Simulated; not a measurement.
# TePb: one cell under several functionals

How much do pressure and electronic structure of TePb hang on the functional? The cell is held and solved under LDA, PBEsol, r²SCAN.

Computed with an electronic-structure code (DFT, scalar-relativistic, functionals as named in each step, unless a step's input says otherwise).

**1. Starting point**

It takes space group Pm-3m (No. 221, cubic). Conventional cell: a = 4.002 Å, b = 4.002 Å, c = 4.002 Å, α = 90.00°, β = 90.00°, γ = 90.00°. Around Te (site symmetry m-3m) lie 8 Pb at 3.47 Å. Pb (site symmetry m-3m) is surrounded by 8 Te at 3.47 Å.

Structure file:

```cif
data_structure
_symmetry_space_group_name_H-M 'Pm-3m'
_symmetry_Int_Tables_number 221
_cell_length_a 4.0023
_cell_length_b 4.0023
_cell_length_c 4.0023
_cell_angle_alpha 90.000
_cell_angle_beta 90.000
_cell_angle_gamma 90.000
_cell_volume 64.11
loop_
_atom_site_label
_atom_site_type_symbol
_atom_site_symmetry_multiplicity
_atom_site_Wyckoff_symbol
_atom_site_fract_x
_atom_site_fract_y
_atom_site_fract_z
_atom_site_occupancy
Te1 Te 1 b 0.50000 0.50000 0.50000 1
Pb1 Pb 1 a 0.00000 0.00000 0.00000 1
```

The file gives the conventional cell by its symmetry; the runs use the cell typed in the input.

Atoms are numbered in the order of the input: Te1, Pb2.

**2. LDA, LAPW**

Contents of input.yaml:

```yaml
crystal:
  lattice:
    - [4.002287, 0.0, 0.0]
    - [0.0, 4.002287, 0.0]
    - [0.0, 0.0, 4.002287]
  atoms:
    - { symbol: Te, position: [0.5, 0.5, 0.5] }
    - { symbol: Pb, position: [0.0, 0.0, 0.0] }
kpoints:
  mp_grid: { grid: [10, 10, 10] }
  band_path:
    path:
      - [0.0, 0.0, 0.0]
      - [0.0, 0.5, 0.0]
      - [0.5, 0.5, 0.0]
      - [0.0, 0.0, 0.0]
      - [0.5, 0.5, 0.5]
      - [0.0, 0.5, 0.0]
      - [0.5, 0.5, 0.5]
      - [0.5, 0.5, 0.0]
    npoints: 5
scf:
  occupations: { method: fermi_dirac, width: 0.08 }
hamiltonian:
  xc: lda
  pseudopotentials: { kind: all_electron, lapw: { basis_error: 0.001 } }
output:
  forces: true
  stress: true
  eigenvalues: true
```

The run is started by

```sh
$ dft run input.yaml --threads 1 --pin off --max-ram 2048MiB --backend cpu --events-out ev --progress --plain --runs-dir out
```

**3. LDA, PAW**

Changes to input.yaml since step 2:

```diff
@@ -25,3 +25,3 @@
   xc: lda
-  pseudopotentials: { kind: all_electron, lapw: { basis_error: 0.001 } }
+  pseudopotentials: { kind: paw }
 output:
@@ -30 +30,2 @@
   eigenvalues: true
+  efg: { contact_densities: true }
```

**4. PBEsol, LAPW**

Changes to input.yaml since step 3:

```diff
@@ -24,4 +24,4 @@
 hamiltonian:
-  xc: lda
-  pseudopotentials: { kind: paw }
+  xc: pbesol
+  pseudopotentials: { kind: all_electron, lapw: { basis_error: 0.001 } }
 output:
@@ -30,2 +30 @@
   eigenvalues: true
-  efg: { contact_densities: true }
```

**5. PBEsol, PAW**

Changes to input.yaml since step 4:

```diff
@@ -25,3 +25,3 @@
   xc: pbesol
-  pseudopotentials: { kind: all_electron, lapw: { basis_error: 0.001 } }
+  pseudopotentials: { kind: paw }
 output:
@@ -30 +30,2 @@
   eigenvalues: true
+  efg: { contact_densities: true }
```

**6. r²SCAN, LAPW**

Changes to input.yaml since step 5:

```diff
@@ -24,4 +24,4 @@
 hamiltonian:
-  xc: pbesol
-  pseudopotentials: { kind: paw }
+  xc: r2scan
+  pseudopotentials: { kind: all_electron, lapw: { basis_error: 0.001 } }
 output:
@@ -30,2 +30 @@
   eigenvalues: true
-  efg: { contact_densities: true }
```

**7. r²SCAN, PAW**

Changes to input.yaml since step 6:

```diff
@@ -25,3 +25,3 @@
   xc: r2scan
-  pseudopotentials: { kind: all_electron, lapw: { basis_error: 0.001 } }
+  pseudopotentials: { kind: paw }
 output:
@@ -30 +30,2 @@
   eigenvalues: true
+  efg: { contact_densities: true }
```

(Steps that only read results are left out.)

Q: Predict the outcome of this session. Wanted: pressure, LDA; pressure, PBEsol; pressure, r²SCAN.

As calculated:

| quantity | value |
| --- | --- |
| pressure, LDA (LAPW) | -4.12 GPa |
| pressure, PBEsol (LAPW) | -2.88 GPa |
| pressure, r²SCAN (LAPW) | -0.45 GPa |

In words: At the same cell the pressure rises in the order LDA (-4.1 GPa) < PBEsol (-2.9 GPa) < r²SCAN (-0.4 GPa) (LAPW): the lower it is, the smaller the cell that the functional wants. Over the pairs set side by side here (LDA, PBEsol, r²SCAN), PAW stays within 0.01 GPa of LAPW. Spin-orbit coupling is left out, though the cell holds Pb; in elements this heavy it can shift bands and gaps by tenths of an eV.

Time and hardware: 6 timed runs behind this (inputs of 2 atoms) needed 8 to 25 s of wall time each (median 17 s), on one thread of Arm Neoverse V1. The hosts were shared, so the times are rough. The program was a development build.
